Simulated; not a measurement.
Runs of the program on SnO2 (Cassiterite). Symmetry: P4_2/mnm, No. 136, tetragonal system. The conventional cell has a = 4.738 Å, b = 4.738 Å, c = 3.187 Å, α = 90.00°, β = 90.00°, γ = 90.00°. Sn (site symmetry mmm) has 6 O at 2.05 to 2.06 Å as nearest neighbours. O (site symmetry m2m) has 3 Sn at 2.05 to 2.06 Å as nearest neighbours.

```tsv
task	level	cell	cutoff (eV)	basis error allowed	gap on the mesh (eV)	pressure (GPa)	largest force (eV/Å)
band structure	LDA	as given	381	0.002 eV/atom	1.14	-0.6	(a)
single point	PBEsol	as given	412	0.001 eV/atom	1.19	4.7	0.21
single point	PBEsol	atoms moved at random, drawn with an rms of 0.05 Å	436	0.001 eV/atom	1.08	4.7	1.69
band structure	r2SCAN	as given	381	0.002 eV/atom	1.96	3.3	(b)
band structure	PBEsol	as given	381	0.002 eV/atom	1.19	4.7	0.21
```

Alike in all rows: potentials or basis all-electron LAPW, scalar-relativistic; no spin polarisation; k mesh 6 × 6 × 8; smearing fermi-dirac 0.05 eV.

Question: Estimate the missing entries.

Answer: (a) 0.15; (b) 0.24.

Caveats: spin-orbit coupling is left out, which moves the levels of the heavy elements.

A k mesh can miss the band edges, and the runs leave out spin-orbit coupling on Sn.

Timing: 5 timed runs behind this (inputs of 6 atoms) needed 13 s to 2.3 min of wall time each (median 15 s), on 4 threads of AMD EPYC 7R13 (Zen 3) or Intel Xeon 6975P-C (Granite Rapids). Of these: LDA band structure, 13 s; PBEsol single point (2 runs), 26 s to 2.3 min each. This isn't a like-for-like benchmark. The hosts were shared, so the times are rough. The program was a development build.
